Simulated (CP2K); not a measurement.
Crystal: SnAs.

```
CELL_PARAMETERS angstrom
4.01707 0.00000 0.00000
2.00854 3.47889 0.00000
2.00854 1.15963 3.27993
ATOMIC_POSITIONS crystal
Sn 0.00000 0.00000 0.00000
As 0.50000 0.50000 0.50000
```

Base run:

| Item | Value |
| --- | --- |
| Program | CP2K 2026.2 |
| Functional | PBE |
| Potentials or basis | POTENTIAL_UZH Sn GTH-PBE-q4, As GTH-PBE-q5; TZVP-MOLOPT-PBE-GTH basis |
| Density cutoff | 9184 eV |
| k mesh | 8 × 8 × 8 |
| Occupations | fermi-dirac, width 0.05 eV |
| Spin | no spin polarisation |

Its results: band gap on the k mesh none (metal or under the smearing width); pressure 6.1 GPa.

Task: After a change of settings the same cell gave: band gap on the k mesh none (metal or under the smearing width); pressure 5.2 GPa. Which change was it?
A. functional from PBE to vdW-DF-cx
B. functional from PBE to LDA
C. functional from PBE to MS2
D. functional from PBE to PW91

Result: B.

LDA binds more tightly than PBE, so the same cell stands under less pressure.

Caveats: the basis of atomic orbitals isn't converged, which shifts pressures, moduli and gaps; the potentials were made for another functional, which shifts forces and pressure (some runs).

Time and hardware: 7 timed runs behind this (inputs of 2 atoms) took 16 to 46 s of wall time each (median 19 s), on one thread of Arm Neoverse V2. Launch command: `OMP_NUM_THREADS=1 cp2k.psmp -i snas_charges.inp -o snas_charges.out`. The hosts were shared with other jobs, which can slow a run.
